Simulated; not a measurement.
**In₂Au, single run**

The command:

```bash
dft run input.yaml --threads 1 --pin off --max-ram 2560MiB --backend cpu --events-out ev --progress --plain --runs-dir out
```

Input:

```yaml
crystal:
  lattice:
    - [0.0, 3.281006, 3.281006]
    - [3.281006, 0.0, 3.281006]
    - [3.281006, 3.281006, 0.0]
  atoms:
    - { symbol: Au, position: [0.0, 0.0, 0.0] }
    - { symbol: In, position: [0.25, 0.25, 0.25] }
    - { symbol: In, position: [0.75, 0.75, 0.75] }
  symmetry: { tolerance: 0.0003 }
kpoints:
  mp_grid: { grid: [5, 5, 5], shift: [0.5, 0.5, 0.5] }
magnetization:
  spin_polarized: false
scf:
  occupations: { method: tetrahedron_uncorrected }
hamiltonian:
  pseudopotentials: { kind: paw }
  xc: pbe
basis:
  ecutwfc: 420
output:
  forces: true
  stress: true
  eigenvalues: true
```

Origin of the cell: a database entry, scaled a little.

Output (shortened):

```
Warning: crystal.symmetry: narrowed to the stabiliser of the k-point mesh — unitary ops 48 → 12; excluded 36 operations that carry a point of the 5×5×5 mesh (shift [0.5, 0.5, 0.5]) off the me […]
Pseudopotentials: kind: paw
Pseudopotential: Au, paw, valence charge 19, recommended cutoff 420 eV (normal), Au.paw
Pseudopotential: In, paw, valence charge 13, recommended cutoff 420 eV (normal), In.paw
Functional definition: PBE
  exchange = pbe_x(kappa = kappa, mu = beta*pi^2/3)
  correlation = pbe_c(beta = beta)
Crystal: 3 atoms, lattice volume = 70.640 Å³
Basis set: ecut = 420 eV, 1411 PW (Γ), exchange–correlation on 64×64×64 points (8 copies of the dense FFT grid, shifted against one another)
Bands: 27, of which v1, the nominal top of the filled ones, is band 23 counted from 1 (22 counted from 0)
Symmetry: 12 space group operations
k-points: 19 of 125
[… 4 lines left out …]
Initial density: superposition of atomic densities (neutral atoms: chi_scale 0, normalization atom), corrected by the library's trained network
Functional: x = pbe(κ = 0.804, μ = 0.219515), c = pbe(β = 0.066725)
SCF iter   1: F=—  HF=-24345.463939 eV  Δρ=1.60e-3  dr2=2.48e-3
SCF iter   2: F=—  HF=-24345.464352 eV  Δρ=9.75e-4  dr2=9.09e-4
SCF iter   3: F=—  HF=-24345.464394 eV  Δρ=2.96e-4  dr2=1.10e-4
SCF iter   4: F=—  HF=-24345.464407 eV  Δρ=9.53e-5  dr2=1.00e-5
SCF iter   5: F=—  HF=-24345.464419 eV  Δρ=4.01e-5  dr2=2.35e-6
SCF iter   6: F=—  HF=-24345.464420 eV  Δρ=1.72e-5  dr2=4.13e-7
SCF iter   7: F=-24345.464420 eV  HF=-24345.464420 eV  Δρ=5.59e-6  dr2=4.33e-8
SCF 1 converged in 7 iterations: F = -24345.464420 eV  dr2 = 4.33e-8
SCF converged after 7 iterations
Free energy (F): -24345.464420 eV
Harris-Foulkes:  -24345.464420 eV  (|F-HF|=2.45e-8)
Internal energy: -24345.463387 eV  (E = F + TS)
E sigma→0 (E₀):  -24345.464420 eV
Entropy (-TS):   -0.001033 eV (-0.344 meV/atom)
Fermi energy:    12.481685 eV
--- Per-component energies (eV) ---
  E_band       = -366.801551
  E_kinetic    = 1090.812978
  E_local      = -4732.287251  (includes V_loc(G=0)·N_el)
  E_nonlocal   = 804.843169
  E_hartree    = 1955.379139
  E_xc         = -660.484016
  E_vxc        = -476.291257  (∫ρ·V_xc dr)
  E_paw        = -18013.956217  (= ΣΔE_a)
  E_vpaw       = -964.644689  (= ΣTr[D̂ρ^β])
  E_aug_tail   = 0.001473  (compensation charges beyond the density's cutoff)
  E_ewald      = -4789.772662
  E_smearing   = -0.001033  (= −TS)
  Σ components = -24345.464420   (vs F -24345.464420, Δ=0.00e0)
--- Forces (eV/Å), atoms counted from 1 ---
  atom   1  Au    -0.000000     0.000000    -0.000000
  atom   2  In    -0.075805    -0.075805    -0.075805
  atom   3  In     0.075805     0.075805     0.075805
  max |Σ_I F_I| component: 0.00e0 eV/Å
--- Stress (GPa, compression-positive) ---
        4.159824       0.307622       0.307622
        0.307622       4.159824       0.307622
        0.307622       0.307622       4.159824
  P = ⅓ Tr σ = 4.1598 GPa (41.598 kbar)
```

Caveats: no moments, though an odd count or open d shells may carry them; no spin-orbit coupling, though heavy elements are present; the k mesh is coarse if the cell is a metal; the k mesh keeps only part of the crystal's symmetry.

It ran for 1.4 s on 1 thread of Intel(R) Xeon(R) 6975P-C (Granite Rapids), on a shared host, peak memory 0.39 GiB, from the program's own first density.
